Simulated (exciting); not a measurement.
Crystal: AlP.

```xyz
2
Lattice="0.0000 2.7255 2.7255 2.7255 0.0000 2.7255 2.7255 2.7255 0.0000" Properties=species:S:1:pos:R:3 pbc="T T T"
P     4.0924    4.1550    4.1080
Al    0.0250   -0.0396    0.0272
```

The cell isn't the ideal one: atoms moved at random, drawn with an rms of 0.1 Å.

* Program: exciting sodium
* Task: relaxation of the atoms
* Functional: OLYP
* Potentials or basis: all-electron LAPW+lo, shipped species files, valence relativity iora*
* rgkmax: 7.5
* k mesh: 4 × 4 × 4
* Occupations: fermi-dirac, width 0.1 eV
* Spin: no spin polarisation

At the start: volume 20.25 Å³/atom.

Task: Where does the relaxation end?

Result: Over 4 steps the energy falls by 31.5 meV/atom; space group F-43m (No. 216, to 0.05 Å).

Step by step:
| step | energy change (eV) | largest force (eV/Å) |
| --- | --- | --- |
| 1 | 0.0000 | 1.1625 |
| 2 | -0.0248 | 0.9026 |
| 3 | -0.0626 | 0.0750 |
| 4 | -0.0629 | 0.0039 |

Final structure:
```
CELL_PARAMETERS angstrom
0.00000 2.72550 2.72550
2.72550 0.00000 2.72550
2.72550 2.72550 0.00000
ATOMIC_POSITIONS crystal
P 0.75412 0.75423 0.75092
Al 0.00412 0.00475 0.00079
```

Caveat: the k mesh is coarse (spacing up to 0.50 Å⁻¹), so the values aren't converged.

Timing: the OLYP relaxation behind this (2 atoms in its input) took 4.8 min of wall time on one thread of Arm Neoverse V2. Launch command: `OMP_NUM_THREADS=1 exciting_smp`. The host was shared, so the time is rough.
